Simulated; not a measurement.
# Ta2O5: the band gap up the ladder of functionals

An exercise on one series of results from a longer session: the logs are not shown, and one member is left open.

The runs shown are made with an electronic-structure code. PAW datasets, plane waves. Calculated at 0 K for a non-magnetic cell.

## The structure to begin with

The cell was relaxed beforehand with r2SCAN.

The symmetry is Cmmm (No. 65, orthorhombic); conventional cell a = 3.838 Å, b = 13.034 Å, c = 3.858 Å, 13.78 Å³ an atom. Ta has 6 O at 1.90–2.21 Å; O has 2 Ta at 1.93 Å; O has 3 Ta at 1.99–2.21 Å; O has 2 Ta at 1.90 Å.

The structure in full:

Space group Cmmm (No. 65). a = 3.838 Å, b = 13.034 Å, c = 3.858 Å, α = 90.00°, β = 90.00°, γ = 90.00°
```tsv
atom	site	symmetry	x	y	z
Ta	4i	m2m	0.5000	0.6457	0.0000
O	4j	m2m	0.5000	0.6495	0.5000
O	4i	m2m	0.0000	0.6851	0.0000
O	2a	mmm	0.5000	0.5000	0.0000
```

The first run:

input.yaml reads:

```yaml
crystal:
  lattice:
    - [3.8378397851, 0.0, -0.0298977235]
    - [0.0, 3.8578531212, 0.0]
    - [-1.8681013016, 0.0, 6.5316575982]
  atoms:
    - { symbol: Ta, position: [0.6457168518, 0.0, 0.791434272] }
    - { symbol: Ta, position: [0.3542831482, 0.0, 0.208565728] }
    - { symbol: O, position: [0.6494921831, 0.5, 0.7989546499] }
    - { symbol: O, position: [0.3505078169, 0.5, 0.2010453501] }
    - { symbol: O, position: [0.1851070166, 0.0, 0.8702077364] }
    - { symbol: O, position: [0.8148929834, 0.0, 0.1297922636] }
    - { symbol: O, position: [0.5, 0.0, 0.5] }
kpoints:
  mp_grid: { grid: [8, 6, 8] }
  band_path:
    path:
      - [[0.0, 0.0, 0.0], [-6.761472147093e-17, -1.070508265313e-18, 0.4999999999842], [0.4566462150381, -1.252975484179e-18, 0.2716830572078]]
      - [[0.5433537849619, -2.171139292014e-19, -0.2716695571825], [0.0, 0.0, 0.0], [1.989334778707e-35, -0.5, 1.69638510306e-34], [0.5433537849619, -0.5, -0.2716695571825]]
      - [[0.4566462150381, -0.5, 0.2716830572078], [-6.761472147093e-17, -0.5, 0.4999999999842], [-6.761472147093e-17, -1.070508265313e-18, 0.4999999999842]]
      - [[0.0, 0.0, 0.0], [0.5, -7.3504470669e-19, 6.750012678984e-06], [0.5, -0.5, 6.750012678984e-06], [1.989334778707e-35, -0.5, 1.69638510306e-34], [-6.761472147093e-17, -0.5, 0.4999999999842]]
    npoints: 10
hamiltonian:
  xc: pbe
scf:
  occupations: { method: fermi_dirac, width: 0.02 }
  n_extra_bands: 5
output:
  forces: true
  stress: true
  eigenvalues: true
```

Command:

```
> dft run input.yaml --threads 4 --pin off --max-ram 5529MiB --backend cpu --events-out ev --progress --plain --runs-dir out
```

Steps of the session up to this table: Band structure with PBE; Single point with r2SCAN; HSE06; PBE+SOC at the same geometry; Single point with PBE0.

One table of the session follows, with a row left open; its other results are not shown here.

```
  level  gap (eV)
    PBE      2.27
 r2SCAN      2.69
  HSE06         ?
PBE+SOC      2.24
   PBE0      4.41
```

**Question.** Estimate the row for HSE06.

As computed: gap (eV): 3.65. In the column «gap (eV)» it lies between r2SCAN (2.69) and PBE0 (4.41).

Meshes: PBE 8×6×8, r2SCAN 8×6×8, HSE06 4×4×4, PBE+SOC 8×6×8, PBE0 4×4×4

PBE+SOC gives the least gap, 2.24 eV, and PBE0 the largest, 4.41 eV. Against HSE06, PBE is short by 1.38 eV, at 62 % of it, and r2SCAN 74 %. PBE0 lies 0.76 eV above HSE06, which differs from it by screening the long-range exchange.

Caveats from the session: Warnings in the runs' records: stress scf threshold loose, stress exchange threshold loose.

Time and hardware: 5 timed runs behind this (inputs of 7 atoms) took 11 to 98 s of wall time each (median 90 s), on 4 threads of Arm Neoverse V1. Of these: PBE band structure, 11 s; r2SCAN single point, 27 s; PBE0 single point, 93 s; HSE06 single point, 98 s. This isn't a like-for-like benchmark. The hosts were shared with other jobs. The program was a development build.
